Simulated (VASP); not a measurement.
# Cu2S (P6_3/mmc) in VASP: a series of runs, part 2 of 2

VASP 6.6.1. Earlier steps stand in the parts before.

## 4. Optical spectrum, revTPSS (volume scaled by 0.92)

File INCAR:

```
SYSTEM = Cu2S
  PREC = Accurate
  ENCUT = 520
  EDIFF = 1E-7
  ISMEAR = -1
  SIGMA = 0.05
  LREAL = .FALSE.
  LASPH = .TRUE.
  NELM = 60
  ALGO = Normal
  ISIF = 2
  LWAVE = .FALSE.
  LCHARG = .FALSE.
  METAGGA = RTPSS
  LMIXTAU = .TRUE.
  LOPTICS = .TRUE.
  NBANDS = 76
  NEDOS = 2000
  CSHIFT = 0.1
```

File KPOINTS:

```
Automatic mesh
0
G
  7 7 5
  0 0 0
```

File POSCAR:

```
Cu2S
1.0
    4.1324736341      0.0000000000      0.0000000000
   -2.0662368170      3.5788271476      0.0000000000
    0.0000000000      0.0000000000      5.2179964354
Cu S
4 2
Cartesian
    0.0000000000      0.0000000000      1.3044991088
    2.0662368173      1.1929423824      1.3044991088
   -0.0000000002      2.3858847652      3.9134973266
    0.0000000000      0.0000000000      3.9134973266
   -0.0000000002      2.3858847652      1.3044991088
    2.0662368173      1.1929423824      3.9134973266
```

Potentials or basis: VASP PAW PBE potentials, release 64 (Cu, S).

On the command line:

```sh
cat potpaw_PBE.64/Cu/POTCAR potpaw_PBE.64/S/POTCAR > POTCAR
mpirun -np 1 vasp_std > vasp.out
```

OUTCAR:

```text
SYSTEM = Cu2S
   PREC = Accurate
   ENCUT = 520
   EDIFF = 1E-7
   ISMEAR = -1
   LREAL = .FALSE.
   LASPH = .TRUE.
   NELM = 60
   ISIF = 2
   METAGGA = RTPSS

 ion  position               nearest neighbor table
   1  0.000  0.000  0.250-   2 2.39   5 2.39   5 2.39   2 2.39   2 2.39   5 2.39   4 2.61   4 2.61

   2  0.667  0.333  0.250-   1 2.39   5 2.39   5 2.39   1 2.39   1 2.39   5 2.39   6 2.61   6 2.61

   3  0.333  0.667  0.750-   4 2.39   6 2.39   6 2.39   4 2.39   4 2.39   6 2.39   5 2.61   5 2.61

   4  0.000  0.000  0.750-   3 2.39   6 2.39   3 2.39   6 2.39   6 2.39   3 2.39   1 2.61   1 2.61

   5  0.333  0.667  0.250-   1 2.39   2 2.39   2 2.39   1 2.39   1 2.39   2 2.39   3 2.61   3 2.61

   6  0.667  0.333  0.750-   4 2.39   3 2.39   3 2.39   4 2.39   4 2.39   3 2.39   2 2.61   2 2.61

  LATTYP: Found a hexagonal cell.
 ALAT       =     4.1324736341
 C/A-ratio  =     1.2626811197

  Lattice vectors:

 A1 = (   4.1324736341,   0.0000000000,   0.0000000000)
 A2 = (  -2.0662368170,   3.5788271476,   0.0000000000)
 A3 = (   0.0000000000,   0.0000000000,   5.2179964354)

Analysis of symmetry for initial positions (statically):
=====================================================================
 Subroutine PRICEL returns:
 Original cell was already a primitive cell.

 Routine SETGRP: Setting up the symmetry group for a
 hexagonal supercell.

 Subroutine GETGRP returns: Found 24 space group operations
 (whereof 12 operations were pure point group operations)
 out of a pool of 24 trial point group operations.

The static configuration has the point symmetry D_3d.
 The point group associated with its full space group is D_6h.

Analysis of symmetry for dynamics (positions and initial velocities):
=====================================================================
 Subroutine PRICEL returns:
 Original cell was already a primitive cell.

 Routine SETGRP: Setting up the symmetry group for a
 hexagonal supercell.

 Subroutine GETGRP returns: Found 24 space group operations
 (whereof 12 operations were pure point group operations)
 out of a pool of 24 trial point group operations.

The dynamic configuration has the point symmetry D_3d.
 The point group associated with its full space group is D_6h.

[... 153 lines left out ...]

 E-fermi :   8.4867     XC(G=0): -12.6545

 val. band max:        8.4726583922   @ k =   0.0000   0.0000   0.4000
 cond. band min:       8.5163791897   @ k =   0.0000   0.0000   0.2000
 fundamental gap:      0.0437207976
 Fermi energy:         8.4867163796

 k-point     1 :       0.0000    0.0000    0.0000
  band No.  band energies     occupation
      1      -7.3587      2.00000
      2      -5.6792      2.00000
      3       1.6453      2.00000
      4       1.9483      2.00000
      5       1.9483      2.00000
      6       2.5476      2.00000
[... 1021 lines left out ...]
     39      18.7443      0.00000
     40      19.0143      0.00000
 [bands above 40 left out]

------------------------ aborting loop because EDIFF is reached ----------------------------------------

  FORCE on cell =-STRESS in cart. coord.  units (eV):
  Direction    XX          YY          ZZ          XY          YZ          ZX
  --------------------------------------------------------------------------------------
  -------------------------------------------------------------------------------------
  Total        4.3308264      4.3308264      1.0704931      0.0000000     -0.0000000      0.0000000
  in kB       89.9138853     89.9138853     22.2249023      0.0000000     -0.0000000      0.0000000
  external PRESSURE =      67.3508910 kB  Pullay stress =       0.0000000 kB

 VOLUME and BASIS-vectors are now :
 -----------------------------------------------------------------------------
  energy-cutoff  :      520.00
  volume of cell :       77.17
      direct lattice vectors                 reciprocal lattice vectors
     4.132473634  0.000000000  0.000000000     0.241985815  0.139710575  0.000000000
    -2.066236817  3.578827148  0.000000000     0.000000000  0.279421151  0.000000000
     0.000000000  0.000000000  5.217996435     0.000000000  0.000000000  0.191644439

 POSITION                                       TOTAL-FORCE (eV/Angst)
 -----------------------------------------------------------------------------------
      0.00000      0.00000      1.30450        -0.000000      0.000000     -0.000000
      2.06624      1.19294      1.30450         0.000000      0.000000      0.000000
     -0.00000      2.38588      3.91350        -0.000000     -0.000000     -0.000000
      0.00000      0.00000      3.91350         0.000000     -0.000000      0.000000
     -0.00000      2.38588      1.30450        -0.000000     -0.000000      0.000000
      2.06624      1.19294      3.91350         0.000000      0.000000      0.000000
 -----------------------------------------------------------------------------------
    total drift:                                0.000000     -0.000000      0.000000

  FREE ENERGIE OF THE ION-ELECTRON SYSTEM (eV)
  ---------------------------------------------------
  free  energy   TOTEN  =        -6.7453440958 eV

  energy  without entropy=       -6.7395173606  energy(sigma->0) =       -6.74243073

 electrical conductivity sigma (Mega S m-1) (frequency dependency in vasprun.xml)
  --------------------------------------------------------------------------------------
       0.000       0.000       0.000
       0.000       0.000      -0.000
      -0.000       0.000       0.010

  frequency dependent IMAGINARY DIELECTRIC FUNCTION (independent particle, no local field effects) density-density
     E(ev)      X         Y         Z        XY        YZ        ZX
  --------------------------------------------------------------------------------------------------------------
     0.00000     0.00000     0.00000     0.00000     0.00000     0.00000     0.00000
     0.61157    14.64246    14.64246     2.11037     0.00000     0.00000    -0.00000
     1.22315    10.28997    10.28997     5.74605     0.00000     0.00000    -0.00000
     1.83472    11.08942    11.08942    10.38185     0.00000    -0.00000     0.00000
     2.44630    22.42108    22.42108    19.05553     0.00000     0.00000     0.00000
     3.05787    14.23451    14.23451    12.91586     0.00000    -0.00000     0.00000
[... 92 lines left out ...]
    59.93423     0.00053     0.00053     0.00054     0.00000    -0.00000     0.00000
    60.54580     0.00052     0.00052     0.00052     0.00000    -0.00000     0.00000

  frequency dependent      REAL DIELECTRIC FUNCTION (independent particle, no local field effects) density-density
     E(ev)        X           Y           Z          XY          YZ          ZX
  --------------------------------------------------------------------------------------------------------------
     0.00000   143.40604   143.40604    18.04789     0.00000     0.00000    -0.00000
     0.61157    10.58693    10.58693    20.94559     0.00000     0.00000    -0.00000
     1.22315    15.23823    15.23823    15.07618     0.00000    -0.00000     0.00000
     1.83472    14.33473    14.33473    24.05720     0.00000    -0.00000     0.00000
     2.44630    11.91606    11.91606     7.27828     0.00000    -0.00000     0.00000
     3.05787     3.21144     3.21144     4.56812     0.00000     0.00000    -0.00000
[... 92 lines left out ...]
    59.93423     0.85509     0.85509     0.85545    -0.00000     0.00000     0.00000
    60.54580     0.85830     0.85830     0.85870    -0.00000     0.00000     0.00000

  frequency dependent IMAGINARY DIELECTRIC FUNCTION (independent particle, no local field effects) current-current
     E(ev)      X         Y         Z        XY        YZ        ZX
  --------------------------------------------------------------------------------------------------------------
     0.00000   564.64575   564.64575   112.80692     0.00000    -0.00000     0.00000
     0.61157    17.01777    17.01777     9.09365     0.00000     0.00000    -0.00000
     1.22315    12.58748    12.58748     7.91460     0.00000    -0.00000     0.00000
     1.83472    12.41672    12.41672    13.30020     0.00000    -0.00000     0.00000
     2.44630    23.28697    23.28697    19.36491     0.00000    -0.00000    -0.00000
     3.05787    14.30066    14.30066    13.08713     0.00000    -0.00000     0.00000
[... 92 lines left out ...]
    59.93423     0.00005     0.00005     0.00006     0.00000     0.00000     0.00000
    60.54580     0.00005     0.00005     0.00006     0.00000     0.00000     0.00000

  frequency dependent      REAL DIELECTRIC FUNCTION (independent particle, no local field effects) current-current
     E(ev)        X           Y           Z          XY          YZ          ZX
  --------------------------------------------------------------------------------------------------------------
     0.00000    -7.23983    -7.23983    17.99278    -0.00000    -0.00000     0.00000
     0.61157    12.79847    12.79847    20.44825     0.00000     0.00000     0.00000
     1.22315    15.18337    15.18337    14.13740     0.00000    -0.00000     0.00000
     1.83472    13.90767    13.90767    22.89210     0.00000    -0.00000     0.00000
     2.44630    10.25725    10.25725     5.53253     0.00000     0.00000    -0.00000
     3.05787     2.57256     2.57256     3.74401     0.00000     0.00000     0.00000
[... 92 lines left out ...]
    59.93423     0.85571     0.85571     0.85545    -0.00000    -0.00000    -0.00000
    60.54580     0.85891     0.85891     0.85871    -0.00000    -0.00000    -0.00000
```

Run time: 7.2 min. Hardware: 1 thread of Intel Xeon Platinum 8488C (Sapphire Rapids), shared host; peak memory 0.37 GiB.

Results:

| Property | Result |
| --- | --- |
| Free energy | -6.7453 eV |
| Pressure | 6.7 GPa |
| Band gap on the k mesh | none (metal or under the smearing width) |

Stress tensor (GPa, compression positive):
```
8.99 0.00 0.00
0.00 8.99 0.00
0.00 0.00 2.22
```

Levels at points of the mesh, in eV from the Fermi level:
```csv
k point,band 25,band 26,band 27,band 28,band 29,band 30,band 31,band 32
"(0.00, 0.00, 0.00)",-1.04,-0.35,-0.35,-0.10,-0.06,-0.06,2.53,2.53
```

Dielectric function (mean over the directions given):
| energy (eV) | real part | imaginary part |
| --- | --- | --- |
| 0.28 | 18.84 | 40.43 |
| 1.28 | 15.69 | 8.62 |
| 2.29 | 16.07 | 20.65 |
| 3.30 | 5.83 | 13.95 |
| 4.40 | -0.01 | 10.72 |
| 5.41 | -0.58 | 8.63 |
| 6.42 | 2.25 | 7.66 |
| 7.52 | -2.81 | 6.17 |
| 8.53 | -1.18 | 3.89 |
| 9.54 | -1.53 | 3.73 |
| 10.64 | -1.46 | 2.65 |
| 11.65 | -0.97 | 2.23 |
| 12.66 | -1.19 | 2.05 |
| 13.76 | -0.80 | 1.72 |
| 14.77 | -0.87 | 1.19 |
| 15.78 | -0.47 | 1.01 |
| 16.88 | -0.35 | 1.03 |
| 17.89 | -0.28 | 0.83 |
| 18.90 | -0.13 | 0.61 |
| 20.00 | -0.04 | 0.59 |

Caveat: spectra need much finer meshes, so this one isn't converged; independent-particle spectra lack excitons; the intraband (Drude) part of a metal's response may be missing; the PAW data sets were made with another functional, which shifts forces and pressure a little; the run has no spin polarisation.

## 5. The runs side by side

| task | level | potentials or basis | cell | smearing | other keys | gap on the mesh (eV) | pressure (GPa) |
| --- | --- | --- | --- | --- | --- | --- | --- |
| band structure | LDA | VASP PAW LDA potentials, release 54 (Cu, S) | as given | gaussian 0.1 eV | ISMEAR = 0; SIGMA = 0.1; AMIX = 0.2 | - | - |
| electric field gradients | BLYP | VASP PAW PBE potentials, release 64 (Cu, S) | atoms moved at random, drawn with an rms of 0.02 Å | fermi-dirac 0.02 eV | - | none | 9.3 |
| optical spectrum | revTPSS | VASP PAW PBE potentials, release 64 (Cu, S) | volume scaled by 0.92 | fermi-dirac 0.05 eV | - | none | 6.7 |

Alike in all rows: no spin polarisation; k mesh 7 × 7 × 5; cutoff (eV) 520.

Caveats: the run has no spin polarisation; the PAW data sets were made with another functional, which shifts forces and pressure a little (some runs); spectra need much finer meshes, so this one isn't converged (some runs); independent-particle spectra lack excitons (some runs); the intraband (Drude) part of a metal's response may be missing (some runs).

Total energies depend on the potentials used, so only differences within one code and one set of settings carry meaning.
